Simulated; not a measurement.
## HfCo: sound and stiffness along [100], [110] and [111]

Theory: DFT PBEsol, scalar-relativistic, plane waves, PAW. Cutoff 420 eV, 14×14×14 k-points (Γ-centred), Fermi-Dirac smearing of 0.15 eV. No spin polarisation.

Equilibrium structure at this level:
```yaml
crystal:
  lattice:
    - [3.11140, 0.00000, 0.00000]
    - [0.00000, 3.11140, 0.00000]
    - [0.00000, 0.00000, 3.11140]
  atoms:
    - { symbol: Hf, position: [0.50000, 0.50000, 0.50000] }
    - { symbol: Co, position: [0.00000, 0.00000, 0.00000] }
```

In a metal, frequencies and elastic constants depend on the k mesh and the smearing, soft modes and shear constants most. Spin polarisation was left out, and a magnetic state may lie lower. Spin–orbit coupling is left out, which can shift energies with elements as heavy as these.

With ions relaxed, on the cubic axes: C11 = 242.7, C12 = 145.3, C44 = 53.5 GPa. The density is 13.089 g/cm³.

Question: Is the crystal stable against strain, and how anisotropic is it?

Answer: Born's conditions hold: C11 + 2C12 = 533.4, C11 − C12 = 97.4 and C44 = 53.5 GPa are all positive. B = (C11 + 2C12)/3 = 177.8 GPa. The two shear moduli are C44 and C′ = (C11 − C12)/2 = 48.7 GPa, so Zener's ratio is A = C44/C′ = 1.10: nearly isotropic. The Cauchy pressure C12 − C44 is 91.9 GPa; it would vanish for pair forces between atoms on inversion centres at zero pressure, and a positive value is usual with metallic or many-body binding.

Question: Give the sound speeds along the three symmetry directions.

Answer: The Christoffel equation gives ρv² for each branch:
```csv
direction,branch,ρv²,GPa,v (m/s)
[100],L,C11,242.7,4306
[100],T (×2),C44,53.5,2021
[110],L,(C11 + C12 + 2C44)/2,247.5,4348
[110],"T, u ∥ [001]",C44,53.5,2021
[110],"T, u ∥ [1-10]",(C11 − C12)/2,48.7,1929
[111],L,(C11 + 2C12 + 4C44)/3,249.1,4362
[111],T (×2),(C11 − C12 + C44)/3,50.3,1960
```

Question: How does Young's modulus depend on direction?

Answer: Inverting gives S11 = 7.469, S12 = -2.797, S44 = 18.706 TPa⁻¹. Along a unit vector (l, m, n), 1/E = S11 − 2(S11 − S12 − S44/2)(l²m² + m²n² + n²l²), where the last bracket is 0, 1/4 and 1/3 for [100], [110] and [111]: E = 134, 143 and 146 GPa. With A > 1 the body diagonal is stiffest. For a film on (001), the biaxial modulus is C11 + C12 − 2C12²/C11 = 214 GPa and the normal strain is −2C12/C11 = -1.20 times the in-plane one.

Wall times: PBEsol phonon run, 61 s; PBEsol elastic-constant run (2 atoms), 2.3 min. They ran on one thread of Arm Neoverse V2. Launch command: `dft run input.yaml --threads 1 --pin off --max-ram 3072MiB --backend cpu --events-out ev --progress --plain --runs-dir out`. This isn't a like-for-like benchmark. The hosts were shared, and the program was a development build.
